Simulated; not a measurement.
# PdRh: equation of state with LDA

PdRh:

```
CELL_PARAMETERS angstrom
1.37921 0.79629 4.49525
-1.37921 0.79629 4.49525
0.00000 -1.59258 4.49525
ATOMIC_POSITIONS crystal
Pd 0.00000 0.00000 0.00000
Rh 0.50000 0.50000 0.50000
```

The cell comes from a database or a generator and needn't be the stable form of this composition.

- Program: an electronic-structure code
- Task: equation of state
- Functional: LDA
- Potentials or basis: all-electron LAPW, scalar-relativistic
- Basis error allowed: 0.001 eV/atom
- k mesh: 11 × 11 × 11
- Occupations: fermi-dirac, width 0.05 eV
- Spin: no spin polarisation

```json
{"Equilibrium volume": "13.69 Å³/atom (rough: see the caveat)", "Bulk modulus at fixed shape and positions": "271 GPa (rough)"}
```

Energy against volume, from the lowest point:
| volume (Å³/atom) | energy (meV/atom) |
| --- | --- |
| 13.922 | 0.00 |
| 14.218 | 12.73 |
| 14.515 | 33.94 |
| 14.811 | 62.55 |
| 15.107 | 97.59 |
| 15.403 | 138.23 |
| 15.699 | 183.70 |

All runs of the series together: 2.7 min on 1 thread of AMD EPYC 9R45 96-Core Processor (Zen 5), on a shared host.

Caveat: the minimum lies near or beyond the end of the volumes run; the cell was scaled at fixed shape and fractional positions, which overstates the stiffness of a crystal with free parameters, most of all of layers and chains.
